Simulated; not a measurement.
**SnP: one input, then a changed one**

The cell is the one relaxed in the Materials Project (mp-475), not relaxed further here; entries there can be hypothetical. The listed cell was then made from it by scaling, straining or moving an atom.

First run: DFT, r2SCAN, all-electron LAPW, scalar-relativistic.

Command: `dft run input.yaml --threads 1 --pin off --max-ram 2048MiB --backend cpu --events-out ev --progress --plain --runs-dir out` The run took 14 s on 1 thread of Arm Neoverse V1 (shared host).

```yaml
crystal:
  lattice:
    - [0.0, 2.8159107566, 2.8159107566]
    - [2.8159107566, 0.0, 2.8159107566]
    - [2.8159107566, 2.8159107566, 0.0]
  atoms:
    - { symbol: Sn, position: [0.5, 0.5, 0.5] }
    - { symbol: P, position: [0.0, 0.0, 0.0] }
kpoints:
  mp_grid: { grid: [10, 10, 10] }
scf:
  occupations: { method: fermi_dirac, width: 0.05 }
hamiltonian:
  xc: r2scan
  pseudopotentials: { kind: all_electron, lapw: { basis_error: 0.0005 } }
output:
  forces: true
  stress: true
  eigenvalues: true
```

Result: converged; pressure -3.09 GPa; 8 SCF iterations.

No spin–orbit coupling, which matters for the heavy atoms here.

The input is then changed:

```diff
@@ -11,6 +11,7 @@
 scf:
   occupations: { method: fermi_dirac, width: 0.05 }
+  convergence: { dr2_threshold: 1.0e-09 }
 hamiltonian:
-  xc: r2scan
+  xc: pbe
   pseudopotentials: { kind: all_electron, lapw: { basis_error: 0.0005 } }
 output:
```

Problem. Predict the outcome of the changed run.

Solution. It converged; pressure -1.43 GPa; 8 SCF iterations.
